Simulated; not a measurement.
Cell and atoms are relaxed with the symmetry kept. Start:

```cif
data_structure
_symmetry_space_group_name_H-M 'P 1'
_symmetry_Int_Tables_number 1
_cell_length_a 5.3832
_cell_length_b 5.3832
_cell_length_c 5.3832
_cell_angle_alpha 60.000
_cell_angle_beta 60.000
_cell_angle_gamma 60.000
_cell_volume 110.31
loop_
_atom_site_label
_atom_site_type_symbol
_atom_site_fract_x
_atom_site_fract_y
_atom_site_fract_z
_atom_site_occupancy
Zr1 Zr 0.00000 0.00000 0.00000 1
Hf1 Hf 0.75000 0.75000 0.75000 1
W1 W 0.37503 0.37503 0.37503 1
W2 W 0.87491 0.37503 0.37503 1
W3 W 0.37503 0.37503 0.87491 1
W4 W 0.37503 0.87491 0.37503 1
```

All numbers below come from DFT PBE, scalar-relativistic, plane waves, PAW.

Plane waves to 420 eV, a k mesh through Γ of 8×8×8 on the computed 6-atom cell and Gaussian smearing (0.10 eV); no spin polarisation.

Problem. What does it relax to?

Solution. The volume increases by 0.17 Å³/atom to 18.56 Å³/atom, and the energy falls by 1.1 meV/atom. Final structure:
```yaml
crystal:
  lattice:
    - [0.00000, 3.81823, 3.81823]
    - [3.81823, 0.00000, 3.81823]
    - [3.81823, 3.81823, 0.00000]
  atoms:
    - { symbol: Zr, position: [0.00000, 0.00000, 0.00000] }
    - { symbol: Hf, position: [0.75000, 0.75000, 0.75000] }
    - { symbol: W, position: [0.37501, 0.37501, 0.37501] }
    - { symbol: W, position: [0.87497, 0.37501, 0.37501] }
    - { symbol: W, position: [0.37501, 0.37501, 0.87497] }
    - { symbol: W, position: [0.37501, 0.87497, 0.37501] }
```

Spin–orbit coupling is left out, which can shift energies with elements as heavy as these.

Cost: 1 run of about 1.7 core-minutes, on Arm Neoverse V2 (shared hosts).